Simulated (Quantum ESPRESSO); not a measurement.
Crystal: NiS (Millerite).

```
Ni S
1.0
     4.80950    2.77677    1.04997
    -4.80950    2.77677    1.04997
     0.00000   -5.55353    1.04997
Ni S
3 3
Direct
  0.26362 0.00019 0.00019
  0.00019 0.00019 0.26362
  0.00019 0.26362 0.00019
  0.39160 0.72880 0.72880
  0.72880 0.72880 0.39160
  0.72880 0.39160 0.72880
```

Base run:

* Program: Quantum ESPRESSO 7.5
* Functional: PBEsol
* Potentials or basis: GBRV 1.5 PBEsol
* Cutoff: 612 eV
* Density cutoff: 4898 eV
* k mesh: 9 × 9 × 9
* Occupations: fermi-dirac, width 0.05 eV
* Spin: collinear spin, ferromagnetic start
* Starting moments: [1.0, 1.0, 1.0, 0.0, 0.0, 0.0] μB

Its results: band gap on the k mesh none (metal or under the smearing width); pressure -7.8 GPa; net moment 0.00 μB per cell; largest force 0.177 eV/Å.

Q: The run is repeated on the same cell with these changes: functional from PBEsol to LDA; potentials or basis from GBRV 1.5 PBEsol to GBRV 1.5 LDA. What comes out?

A: Band gap on the k mesh none (metal or under the smearing width); pressure -11.8 GPa; net moment 0.00 μB per cell; largest force 0.253 eV/Å.

Not every run made on this cell is shown here.

Wall time of the runs with 6 atoms in the input: PBEsol single point, 5.6 min; LDA band structure, 10 min. They ran on 2 MPI ranks of Intel Xeon 6975P-C (Granite Rapids). The times give a sense of scale, and aren't a controlled comparison. The hosts were shared with other jobs, which can slow a run.
